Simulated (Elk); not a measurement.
## TiCl₂: Kohn–Sham core eigenvalues

```yaml
crystal:
  lattice:
    - [3.56100, 0.00000, 0.00000]
    - [-1.78050, 3.08392, 0.00000]
    - [0.00000, 0.00000, 5.87500]
  atoms:
    - { symbol: Ti, position: [0.00000, 0.00000, 0.00000] }
    - { symbol: Cl, position: [0.33333, 0.66667, 0.25000] }
    - { symbol: Cl, position: [0.66667, 0.33333, 0.75000] }
```

Atom numbers follow the list: Ti1, Cl2, Cl3.

The geometry is COD entry 9009121, unchecked; take it as a test cell. Its inner coordinates are ideal values, not refined ones.

Computed with DFT, PBE, all-electron APW+lo, Dirac cores, scalar-relativistic bands (Elk 11.2.3 with local patches).

Settings: a Γ-centred 9×9×5 k mesh, Fermi–Dirac smearing of 0.0544 eV, R·Kmax = 8 on the mean sphere radius, lmax = 10, no spin polarisation; Elk's stock basis has no local orbital for empty d or f shells, so empty levels can lie too high; no run of a second program bears this one out, and levels, gaps and moments can depend on Elk's basis and start.

Levels are Kohn–Sham eigenvalues in eV below the Fermi level. Cores are solved by the Dirac equation on point nuclei, without Breit or QED terms; the bands are scalar-relativistic. These are initial-state values: measured binding energies are usually larger (except deep s levels of the heaviest atoms), while splittings and shifts carry over better.

Cl2 (sphere radius 2.10 bohr, 15.41 e inside): 1s 2746.7, 2s 248.36, 2p1/2 188.41, 2p3/2 186.72

Task: List the core levels of Ti1.

Result: 1s 4863.5, 2s 532.13, 2p1/2 443.31, 2p3/2 437.54.

Task: What are the spin–orbit splittings of the core shells of Cl2?

Result: 2p 1.7 eV.

Cost: the Elk run behind this (3 atoms in its input) took 84 s on one thread (processor not recorded). Command: `OMP_NUM_THREADS=1 elk`.
